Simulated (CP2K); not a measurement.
Runs of CP2K 2026.2 on AlP. It takes space group F-43m (No. 216, cubic). Conventional cell: a = 5.451 Å, b = 5.451 Å, c = 5.451 Å, α = 90.00°, β = 90.00°, γ = 90.00°. P (site symmetry -43m) is surrounded by 4 Al at 2.36 Å. Around Al (site symmetry -43m) lie 4 P at 2.36 Å. 

| potentials or basis | quickstep method | MIXING ALPHA | CUTOFF of the grids | gap on the mesh (eV) | pressure (GPa) |
| --- | --- | --- | --- | --- | --- |
| GTH_POTENTIALS P GTH-PBE-q5, Al GTH-PBE-q3; TZVP-MOLOPT-GTH, TZVP-MOLOPT-SR-GTH basis | GPW | 0.4 | 450 Ry | 1.63 | 2.6 |
| GTH_POTENTIALS P GTH-PBE-q5, Al GTH-PBE-q3; DZVP-MOLOPT-SR-GTH basis | GPW | 0.4 | 450 Ry | 1.61 | 2.8 |
| POTENTIAL_UZH P GTH-PBE-q5, Al GTH-PBE-q3; ccGRB-D basis | GPW | 0.4 | 450 Ry | 1.63 | 5.0 |
| all electrons (GAPW); pob-DZVP-rev2 basis | GAPW | 0.2 | 500 Ry | (b) | (a) |
| all electrons (GAPW); pob-TZVP-rev2 basis | GAPW | 0.2 | 500 Ry | 2.91 | 1.4 |

Alike in all rows: task band structure; level PBE; no spin polarisation; cell as given; k mesh 8 × 8 × 8; smearing fermi-dirac 0.05 eV.

Task: Fill in the values left out.

Result: (a) 4.3; (b) 1.62.

Caveats: the basis of atomic orbitals isn't converged, which shifts pressures, moduli and gaps.

The runs don't all hold the same shells in valence.

Time and hardware: 5 timed runs behind this (PBE band structure; inputs of 2 atoms) took 14 to 31 s of wall time each (median 18 s), on one thread of Arm Neoverse V1. Launch command: `OMP_NUM_THREADS=1 cp2k.psmp -i alp_bands.inp -o alp_bands.out`. The hosts were shared, so the times are rough.
